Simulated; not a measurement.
# Cu3Sb (Fm-3m): convergence with wavefunction cutoff

Aim: find how far wavefunction cutoff must go before the results for Cu3Sb settle, at LDA. This setting moves, with any that are tied to it; all else stays.

All numbers are computed with an electronic-structure code; they aren't measurements. Logs are shortened: lines on timing, memory, paths and dates and some standing lists are left out, and cuts for length are marked.

## Step 1: Starting point

The structure is cubic, space group Fm-3m (No. 225). The conventional cell has a = 6.226 Å, b = 6.226 Å, c = 6.226 Å, α = 90.00°, β = 90.00°, γ = 90.00°. Sb (site symmetry m-3m) has 8 Cu at 2.70 Å as nearest neighbours. Cu (site symmetry -43m) has 4 Sb at 2.70 Å and 4 Cu at 2.70 Å as nearest neighbours. Cu (site symmetry m-3m) is surrounded by 8 Cu at 2.70 Å.

The cell comes from a database or a generator and needn't be the stable form of this composition.

## Step 2: With wavefunction cutoff 200 eV

File input.yaml:

```yaml
crystal:
  lattice:
    - [0.0, 3.112952, 3.112952]
    - [3.112952, 0.0, 3.112952]
    - [3.112952, 3.112952, 0.0]
  atoms:
    - { symbol: Sb, position: [0.0, 0.0, 0.0] }
    - { symbol: Cu, position: [0.75, 0.75, 0.75] }
    - { symbol: Cu, position: [0.25, 0.25, 0.25] }
    - { symbol: Cu, position: [0.5, 0.5, 0.5] }
hamiltonian:
  xc: lda
  pseudopotentials: { kind: paw }
kpoints:
  mp_grid: { grid: [6, 6, 6] }
scf:
  occupations: { method: methfessel_paxton, width: 0.1 }
output:
  forces: true
  stress: true
  eigenvalues: true
basis:
  ecutwfc: "200 eV"
```

Potentials or basis: built-in PAW.

Launch:

```
$ dft run input.yaml --threads 2 --pin off --max-ram 5632MiB --backend cpu --events-out ev --progress --plain --runs-dir out
```

Standard output:

```text
Warning: basis.ecutwfc = 200 eV is below the records' recommended 420 eV, and the density's cutoff is lower with it unless basis.ecutrho_ratio is high enough to keep the records' density cutoff: compare with a run at a higher cutoff
Warning: RAYON_NUM_THREADS=2 ignored (pool sized by the plan → 2); use --threads N
Engine: dft, x86_64-unknown-linux-gnu
Pseudopotentials: kind: paw
Pseudopotential: Sb, paw, valence charge 15, recommended cutoff 420 eV (normal), Sb.paw
Pseudopotential: Cu, paw, valence charge 19, recommended cutoff 420 eV (normal), Cu.paw
Functional definition: SPW92
  exchange = slater_x
  correlation = pw_c
Crystal: 4 atoms, lattice volume = 60.332 Å³
Basis set: ecut = 200 eV, 387 PW (Γ)
Bands: 44, of which v1, the nominal top of the filled ones, is band 36 counted from 1 (35 counted from 0)
Symmetry: 48 space group operations
Space group: Fm-3m (ITA 225), of the structure as read, at distance tolerance 3.9e-5 Å
k-points: 16 of 216
Non-local potential: Sb, projectors of the file, l = 0: 2, l = 1: 2, l = 2: 2, l = 3: 2
Non-local potential: Cu, projectors of the file, l = 0: 3, l = 1: 2, l = 2: 3, l = 3: 1
PAW form: soft (Blöchl's): semilocal exchange-correlation on the pseudo side does not see the compensation charge
PAW frozen core: Sb, regenerated for the run's functional, and the local potential with it (the file was generated under x = pbe(κ = 0.804, μ = 0.2195149727645171), c = pbe(β = 0.06672455060314922))
PAW frozen core: Cu, regenerated for the run's functional, and the local potential with it (the file was generated under x = pbe(κ = 0.804, μ = 0.2195149727645171), c = pbe(β = 0.06672455060314922))
PAW one-centre angular grid: Sb, 590 points (default); XC on 64 Gauss nodes
PAW one-centre angular grid: Cu, 590 points (default); XC on 64 Gauss nodes
Initial density: superposition of atomic densities (neutral atoms: chi_scale 0, normalization atom), corrected by the library's trained network
Initial wavefunctions: pseudopotential atomic-orbital guess
Functional: x = slater, c = lda
SCF iter   1: F=—  HF=-25955.863686 eV  |F-HF|=—  |Δ(HF+E_count)|=         —  Δρ=1.99e-1  dr2=9.63e0  ethr=1.77e-3  ⟨swp⟩=5.9  Hψ=2426  notcnv=0  defer=4
preconditioner: auto → none  [insulator: Δε(μ)=0.101 eV  Ē_g=14.118 eV  σ=0.100 eV  W_gap=0.71  n_scr=14 (ndim 8)  ℏωp=33.1 eV  f_vac=0.003  D(μ)=1.20/eV (n_scr^D=8)  ε∞_Penn≈6.5]
SCF iter   2: F=—  HF=-25946.811140 eV  |F-HF|=—  |Δ(HF+E_count)|=    9.05e0  S|Δr|=    0.00e0  Δρ=2.98e-2  dr2=4.13e-1  ethr=1.77e-3  ⟨swp⟩=2.4  Hψ=1523  notcnv=0  defer=39
SCF iter   3: F=—  HF=-25945.994171 eV  |F-HF|=—  |Δ(HF+E_count)|=   8.17e-1  S|Δr|=    0.00e0  Δρ=1.37e-2  dr2=9.67e-2  ethr=5.73e-4  ⟨swp⟩=2.0  Hψ=1497  notcnv=0  defer=39
SCF iter   4: F=—  HF=-25945.921937 eV  |F-HF|=—  |Δ(HF+E_count)|=   7.22e-2  S|Δr|=    0.00e0  Δρ=2.26e-3  dr2=3.88e-3  ethr=1.34e-4  ⟨swp⟩=2.0  Hψ=1296  notcnv=0  defer=39
SCF iter   5: F=—  HF=-25945.920829 eV  |F-HF|=—  |Δ(HF+E_count)|=   1.11e-3  S|Δr|=    0.00e0  Δρ=7.95e-4  dr2=2.08e-4  ethr=5.39e-6  ⟨swp⟩=2.3  Hψ=1027  notcnv=0  defer=23
automatic band count: iteration 5 solves 43 bands in place of 44: the levels show a gap, and the empty bands left out lie too high to hold charge; the band table lists the bands solved (type scf.n_extra_bands for more)
SCF iter   6: F=—  HF=-25945.920780 eV  |F-HF|=—  |Δ(HF+E_count)|=   4.88e-5  S|Δr|=    0.00e0  Δρ=1.92e-4  dr2=9.84e-6  ethr=2.89e-7  ⟨swp⟩=2.1  Hψ=946  notcnv=0  defer=11
automatic band count: iteration 6 solves 42 bands in place of 43: the levels show a gap, and the empty bands left out lie too high to hold charge; the band table lists the bands solved (type scf.n_extra_bands for more)
SCF iter   7: F=—  HF=-25945.920773 eV  |F-HF|=—  |Δ(HF+E_count)|=   7.35e-6  S|Δr|=    0.00e0  Δρ=2.97e-5  dr2=2.32e-7  ethr=1.37e-8  ⟨swp⟩=2.4  Hψ=1102  notcnv=0  defer=11
SCF iter   8: F=-25945.920773 eV  HF=-25945.920773 eV  |F-HF|=1.96e-8  |Δ(HF+E_count)|=   3.33e-8  S|Δr|=    0.00e0  Δρ=7.68e-6  dr2=2.48e-8  ethr=1.39e-10  ⟨swp⟩=7.0  Hψ=2250  notcnv=0
SCF 1 converged in 8 iterations: F = -25945.920773 eV  dr2 = 2.48e-8
SCF converged after 8 iterations
Stability not checked: this state was not tested for a lower state beside it, because cold or Methfessel-Paxton smearing, or corrected tetrahedra, fill the levels in a way that the test cannot read (fill_not_monotonic; see scf.lower_state_search)
Free energy (F): -25945.920773 eV
Harris-Foulkes:  -25945.920773 eV  (|F-HF|=1.96e-8)
Internal energy: -25945.920770 eV  (E = F + TS)
E sigma→0 (E₀):  -25945.920772 eV
Entropy (-TS):   -0.000004 eV (-0.001 meV/atom)
Fermi energy:    14.676907 eV
--- Per-component energies (eV) ---
  E_band       = -1411.889437
  E_kinetic    = 1211.820047
  E_local      = -14700.758702  (includes V_loc(G=0)·N_el)
  E_nonlocal   = 1814.260630
  E_hartree    = 6575.550424
  E_xc         = -406.981905
  E_vxc        = -445.982891  (∫ρ·V_xc dr)
  E_paw        = -9482.017753  (= ΣΔE_a)
  E_vpaw       = -2442.298465  (= ΣTr[D̂ρ^β])
  E_aug_tail   = -0.054866  (compensation charges beyond the density's cutoff)
  E_ewald      = -10959.646449
  E_core_change = 1.907804  (= ΣΔE_core)
  E_smearing   = -0.000004  (= −TS)
  E_closure    = 0.000000  (closes the sum)
  Σ components = -25945.920773   (vs F -25945.920773, Δ=0.00e0)
--- Forces (eV/Å), atoms counted from 1 ---
  atom   1  Sb    -0.00000000     0.00000000     0.00000000
  atom   2  Cu     0.00000000     0.00000000    -0.00000000
  atom   3  Cu     0.00000000    -0.00000000     0.00000000
  atom   4  Cu     0.00000000     0.00000000     0.00000000
  max |Σ_I F_I| component: 1.39e-17 eV/Å
--- Stress (GPa, compression-positive) ---
        0.189306       0.000000      -0.000000
        0.000000       0.189306       0.000000
       -0.000000       0.000000       0.189306
  P = ⅓ Tr σ = 0.1893 GPa (1.893 kbar)
--- Band table (eV; the first three rows and the last of 16) ---
  k-point 0: bands = ["-100.3350", "-99.6930", "-99.5531", "-58.0575", "-58.0575", "-58.0575", "-57.5613", "-57.5613", "-57.5613", "-57.3352", "-57.3352", "-57.3352", "-15.9205", "-15.9205", "-15.6570", "-15.6570", "-15.6570", "2.5522", "9.0954", "9.0954", "9.0954", "9.5498", "9.5498", "10.3507", "10.3507", "10.4920", "10.4920", "10.4920", "10.9015", "10.9015", "10.9326", "10.9326", "10.9326", "14.1121", "15.1709", "15.1709", "15.1709", "17.7517", "17.7517", "17.7517", "18.8653", "20.0536"]
  k-point 1: bands = ["-100.0981", "-99.9557", "-99.3399", "-57.8920", "-57.8920", "-57.8668", "-57.8052", "-57.8052", "-57.6203", "-57.1963", "-57.1963", "-57.0199", "-15.7779", "-15.7779", "-15.6265", "-15.6265", "-15.5882", "2.8081", "9.0239", "9.1701", "9.1701", "9.5644", "9.5644", "10.3056", "10.4207", "10.4207", "10.5148", "10.5148", "10.8105", "10.9582", "10.9582", "11.1006", "11.1006", "12.8151", "14.9023", "14.9023", "15.3603", "17.8170", "18.0144", "18.0144", "19.2596", "19.8347"]
  k-point 2: bands = ["-100.2551", "-99.9402", "-99.5072", "-58.1274", "-57.9730", "-57.9730", "-57.7930", "-57.7200", "-57.7200", "-57.5041", "-57.2154", "-57.2154", "-15.9557", "-15.9005", "-15.9005", "-15.6817", "-15.6817", "3.4397", "8.2663", "9.2042", "9.2042", "9.6910", "9.7290", "9.7290", "10.0785", "10.0785", "10.2233", "10.3161", "10.3161", "10.8974", "10.8974", "11.1121", "11.1121", "11.6930", "14.5822", "14.5822", "14.9138", "17.2927", "17.2927", "18.1816", "20.2955", "21.6095"]
  k-point 15: bands = ["-100.0870", "-99.9753", "-99.5580", "-58.0695", "-57.9512", "-57.9464", "-57.7990", "-57.7513", "-57.6757", "-57.4068", "-57.3355", "-57.3248", "-15.9066", "-15.8733", "-15.8410", "-15.8293", "-15.6888", "4.3340", "8.2807", "9.0864", "9.5888", "9.6259", "9.7177", "9.9120", "10.0910", "10.1406", "10.2139", "10.2155", "10.5023", "10.6649", "10.7576", "10.7659", "10.9356", "11.2393", "11.4351", "11.4747", "15.9195", "17.1614", "19.4538", "20.4070", "23.1348", "23.9938"]
```

It took 0.45 s on 2 threads of Intel Xeon 6975P-C (Granite Rapids), shared host; peak memory 0.35 GiB.

What came out:

| Quantity | Value |
| --- | --- |
| Free energy | -25945.9208 eV |
| Pressure | 0.2 GPa |
| Band gap on the k mesh | none (metal or under the smearing width) |

## Step 3: With wavefunction cutoff 250 eV

Edit input.yaml of step 2 so:

```diff
@@ -22,2 +22,2 @@
 basis:
-  ecutwfc: "200 eV"
+  ecutwfc: "250 eV"
```

Potentials or basis: built-in PAW.

Launch:

```
$ dft run input.yaml --threads 2 --pin off --max-ram 5632MiB --backend cpu --events-out ev --progress --plain --runs-dir out
```

It took 0.47 s on 2 threads of Intel Xeon 6975P-C (Granite Rapids), shared host; peak memory 0.36 GiB.

What came out:

```
Free energy            : -25993.3206 eV
Pressure               : -6.3 GPa
Band gap on the k mesh : none (metal or under the smearing width)
```

## Step 4: With wavefunction cutoff 300 eV

Edit input.yaml of step 3 so:

```diff
@@ -22,2 +22,2 @@
 basis:
-  ecutwfc: "250 eV"
+  ecutwfc: "300 eV"
```

Launch:

```
$ dft run input.yaml --threads 2 --pin off --max-ram 5632MiB --backend cpu --events-out ev --progress --plain --runs-dir out
```

It took 0.56 s on 2 threads of Intel Xeon 6975P-C (Granite Rapids), shared host; peak memory 0.36 GiB.

Results:

- Free energy: -26001.0643 eV
- Pressure: -7.4 GPa
- Band gap on the k mesh: none (metal or under the smearing width)

## Step 5: With wavefunction cutoff 350 eV

Edit input.yaml of step 4 so:

```diff
@@ -22,2 +22,2 @@
 basis:
-  ecutwfc: "300 eV"
+  ecutwfc: "350 eV"
```

Launch:

```
$ dft run input.yaml --threads 2 --pin off --max-ram 5632MiB --backend cpu --events-out ev --progress --plain --runs-dir out
```

Wall time 0.59 s (2 threads of Intel Xeon 6975P-C (Granite Rapids), shared host); peak memory 0.39 GiB.

What came out:

```
Free energy            : -26001.9066 eV
Pressure               : -8.1 GPa
Band gap on the k mesh : none (metal or under the smearing width)
```

## Step 6: With wavefunction cutoff 400 eV

Edit input.yaml of step 5 so:

```diff
@@ -22,2 +22,2 @@
 basis:
-  ecutwfc: "350 eV"
+  ecutwfc: "400 eV"
```

Potentials or basis: built-in PAW.

Launch:

```
$ dft run input.yaml --threads 2 --pin off --max-ram 5632MiB --backend cpu --events-out ev --progress --plain --runs-dir out
```

It took 0.6 s on 2 threads of Intel Xeon 6975P-C (Granite Rapids), shared host; peak memory 0.4 GiB.

The run converged. Its results:

```
Free energy            : -26001.9590 eV
Pressure               : -8.2 GPa
Band gap on the k mesh : none (metal or under the smearing width)
```

## Step 7: With wavefunction cutoff 450 eV

Edit input.yaml of step 6 so:

```diff
@@ -22,2 +22,2 @@
 basis:
-  ecutwfc: "400 eV"
+  ecutwfc: "450 eV"
```

Launch:

```
$ dft run input.yaml --threads 2 --pin off --max-ram 5632MiB --backend cpu --events-out ev --progress --plain --runs-dir out
```

Wall time 0.69 s (2 threads of Intel Xeon 6975P-C (Granite Rapids), shared host); peak memory 0.41 GiB.

It converged, with:

```yaml
Free_energy: -26001.9647 eV
Pressure: -8.2 GPa
Band_gap_on_the_k_mesh: none (metal or under the smearing width)
```

## Step 8: With wavefunction cutoff 500 eV

Edit input.yaml of step 7 so:

```diff
@@ -22,2 +22,2 @@
 basis:
-  ecutwfc: "450 eV"
+  ecutwfc: "500 eV"
```

Launch:

```
$ dft run input.yaml --threads 2 --pin off --max-ram 5632MiB --backend cpu --events-out ev --progress --plain --runs-dir out
```

It took 0.78 s on 2 threads of Intel Xeon 6975P-C (Granite Rapids), shared host; peak memory 0.43 GiB.

The run converged. Its results:

| Property | Result |
| --- | --- |
| Free energy | -26001.9677 eV |
| Pressure | -8.2 GPa |
| Band gap on the k mesh | none (metal or under the smearing width) |

## Step 9: With wavefunction cutoff 600 eV

Edit input.yaml of step 8 so:

```diff
@@ -22,2 +22,2 @@
 basis:
-  ecutwfc: "500 eV"
+  ecutwfc: "600 eV"
```

Potentials or basis: built-in PAW.

Launch:

```
$ dft run input.yaml --threads 2 --pin off --max-ram 5632MiB --backend cpu --events-out ev --progress --plain --runs-dir out
```

Wall time 0.94 s (2 threads of Intel Xeon 6975P-C (Granite Rapids), shared host); peak memory 0.44 GiB.

It converged, with:

```yaml
Free_energy: -26001.9688 eV
Pressure: -8.2 GPa
Band_gap_on_the_k_mesh: none (metal or under the smearing width)
```

## Step 10: With wavefunction cutoff 800 eV

Edit input.yaml of step 9 so:

```diff
@@ -22,2 +22,2 @@
 basis:
-  ecutwfc: "600 eV"
+  ecutwfc: "800 eV"
```

Launch:

```
$ dft run input.yaml --threads 2 --pin off --max-ram 5632MiB --backend cpu --events-out ev --progress --plain --runs-dir out
```

It took 1.3 s on 2 threads of Intel Xeon 6975P-C (Granite Rapids), shared host; peak memory 0.5 GiB.

It converged, with:

```yaml
Free_energy: -26001.9699 eV
Pressure: -8.2 GPa
Band_gap_on_the_k_mesh: none (metal or under the smearing width)
```

## Step 11: Result

```csv
wavefunction cutoff,"energy less the tightest run, at zero smearing (meV/atom)",pressure (GPa),SCF cycles,CPU time (s),peak memory (GiB)
200 eV,14012.20,0.19,8,0.76,0.35
250 eV,2162.32,-6.30,7,0.81,0.36
300 eV,226.37,-7.42,8,0.99,0.36
350 eV,15.82,-8.09,7,1,0.39
400 eV,2.72,-8.16,6,1.1,0.4
450 eV,1.30,-8.18,6,1.2,0.41
500 eV,0.55,-8.18,6,1.4,0.43
600 eV,0.27,-8.19,6,1.7,0.44
800 eV,0.00,-8.19,6,2.5,0.5
```

Against the tightest run, the energy stays within 1 meV/atom from 500 eV on; the pressure stays within 0.1 GPa from 350 eV on. The tightest run that finished is the yardstick and may itself not be fully converged.

Caveats: the PAW data sets come from PBE, with cores solved anew for the run's functional, which leaves a small shift of forces and pressure.
